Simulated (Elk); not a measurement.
# GdNi: the cost of one run

Computed with Elk 11.2.3 with local patches (DFT, at the levels named in each step, unless a step's input says otherwise).

## Step 1: The system as given

It takes space group Cmcm (No. 63, orthorhombic). Conventional cell: a = 3.778 Å, b = 10.365 Å, c = 4.221 Å, α = 90.00°, β = 90.00°, γ = 90.00°. Gd (site symmetry m2m) has 7 Ni at 2.90 to 2.99 Å in its first shell of neighbours. Ni (site symmetry m2m) has 2 Ni at 2.58 Å and 7 Gd at 2.90 to 2.99 Å in its first shell of neighbours.

Structure file:

```cif
data_structure
_symmetry_space_group_name_H-M 'P 1'
_symmetry_Int_Tables_number 1
_cell_length_a 5.5160
_cell_length_b 5.5160
_cell_length_c 4.2210
_cell_angle_alpha 90.000
_cell_angle_beta 90.000
_cell_angle_gamma 139.947
_cell_volume 82.65
loop_
_atom_site_label
_atom_site_type_symbol
_atom_site_fract_x
_atom_site_fract_y
_atom_site_fract_z
_atom_site_occupancy
Gd1 Gd 0.86000 0.14000 0.25000 1
Gd2 Gd 0.14000 0.86000 0.75000 1
Ni1 Ni 0.57200 0.42800 0.25000 1
Ni2 Ni 0.42800 0.57200 0.75000 1
```

Elk's input and logs are in atomic units (hartree, bohr).

Atoms are numbered in the order of the input: Gd1, Gd2, Ni3, Ni4.

## Step 2: No U, Elk

The input, elk.in:

```
tasks
  0

xctype
  20

rgkmax
  7.5

gmaxvr
  14.0

lmaxapw
  9

lmaxo
  7

lmaxi
  2

nrmtscf
  1.5

nempty
  14

epspot
  1e-06

epsengy
  1e-05

maxscl
  160

lradstp
  4

swidth
  0.0018375

reducebf
  0.5

spinpol
  .true.

sppath
  './'

avec
  3.56969264942 -9.79350564087 0.00000000000
  3.56969264942 9.79350564087 0.00000000000
  0.00000000000 0.00000000000 7.97653397205

atoms
  2
  'Gd.in'
  2
  0.860000000000 0.140000000000 0.250000000000   0.00000 0.00000 -0.50000
  0.140000000000 0.860000000000 0.750000000000   0.00000 0.00000 -0.50000
  'Ni.in'
  2
  0.572000000000 0.428000000000 0.250000000000   0.00000 0.00000 -0.50000
  0.428000000000 0.572000000000 0.750000000000   0.00000 0.00000 -0.50000

ngridk
  7 7 6
```

The input, Gd.in:

```
 'Gd'                                       : spsymb
 'gadolinium'                               : spname
  -64.0000                                  : spzn
   286649.2145                              : spmass
  0.250000E-06    2.6200    53.5701    700    : rminsp, rmt, rmaxsp, nrmt
  21                                        : nstsp
   1   0   1   2.00000  T                   : nsp, lsp, ksp, occsp, spcore
   2   0   1   2.00000  T
   2   1   1   2.00000  T
   2   1   2   4.00000  T
   3   0   1   2.00000  T
   3   1   1   2.00000  T
   3   1   2   4.00000  T
   3   2   2   4.00000  T
   3   2   3   6.00000  T
   4   0   1   2.00000  T
   4   1   1   2.00000  T
   4   1   2   4.00000  T
   4   2   2   4.00000  T
   4   2   3   6.00000  T
   4   3   3   3.00000  F
   4   3   4   4.00000  F
   5   0   1   2.00000  F
   5   1   1   2.00000  F
   5   1   2   4.00000  F
   5   2   2   1.00000  F
   6   0   1   2.00000  F
   1                                        : apword
    0.1500   0  F                           : apwe0, apwdm, apwve
   0                                        : nlx
   7                                        : nlorb
   0   2                                    : lorbl, lorbord
    0.1500   0  F                           : lorbe0, lorbdm, lorbve
    0.1500   1  F
   1   2                                    : lorbl, lorbord
    0.1500   0  F                           : lorbe0, lorbdm, lorbve
    0.1500   1  F
   2   2                                    : lorbl, lorbord
    0.1500   0  F                           : lorbe0, lorbdm, lorbve
    0.1500   1  F
   3   2                                    : lorbl, lorbord
    0.1500   0  F                           : lorbe0, lorbdm, lorbve
    0.1500   1  F
   3   2                                    : lorbl, lorbord
    0.1500   0  F                           : lorbe0, lorbdm, lorbve
   -0.3108   0  T
   0   2                                    : lorbl, lorbord
    0.1500   0  F                           : lorbe0, lorbdm, lorbve
   -1.8262   0  T
   1   2                                    : lorbl, lorbord
    0.1500   0  F                           : lorbe0, lorbdm, lorbve
   -0.9546   0  T
```

The input, Ni.in:

```
 'Ni'                                       : spsymb
 'nickel'                                   : spname
  -28.0000                                  : spzn
   106991.5231                              : spmass
  0.377964E-06    2.2500    41.5377    500    : rminsp, rmt, rmaxsp, nrmt
  10                                        : nstsp
   1   0   1   2.00000  T                   : nsp, lsp, ksp, occsp, spcore
   2   0   1   2.00000  T
   2   1   1   2.00000  T
   2   1   2   4.00000  T
   3   0   1   2.00000  T
   3   1   1   2.00000  F
   3   1   2   4.00000  F
   3   2   2   4.00000  F
   3   2   3   4.00000  F
   4   0   1   2.00000  F
   1                                        : apword
    0.1500   0  F                           : apwe0, apwdm, apwve
   0                                        : nlx
   5                                        : nlorb
   0   2                                    : lorbl, lorbord
    0.1500   0  F                           : lorbe0, lorbdm, lorbve
    0.1500   1  F
   1   2                                    : lorbl, lorbord
    0.1500   0  F                           : lorbe0, lorbdm, lorbve
    0.1500   1  F
   2   2                                    : lorbl, lorbord
    0.1500   0  F                           : lorbe0, lorbdm, lorbve
    0.1500   1  F
   1   2                                    : lorbl, lorbord
    0.1500   0  F                           : lorbe0, lorbdm, lorbve
   -2.5905   0  T
   2   2                                    : lorbl, lorbord
    0.1500   0  F                           : lorbe0, lorbdm, lorbve
   -0.3317   0  T
```

Command:

```
$ OMP_NUM_THREADS=2 elk
```

Q: Estimate wall time and peak memory on 2 threads of Arm Neoverse V1, shared host.

About 5.1 min, with a peak of 0.23 GiB.
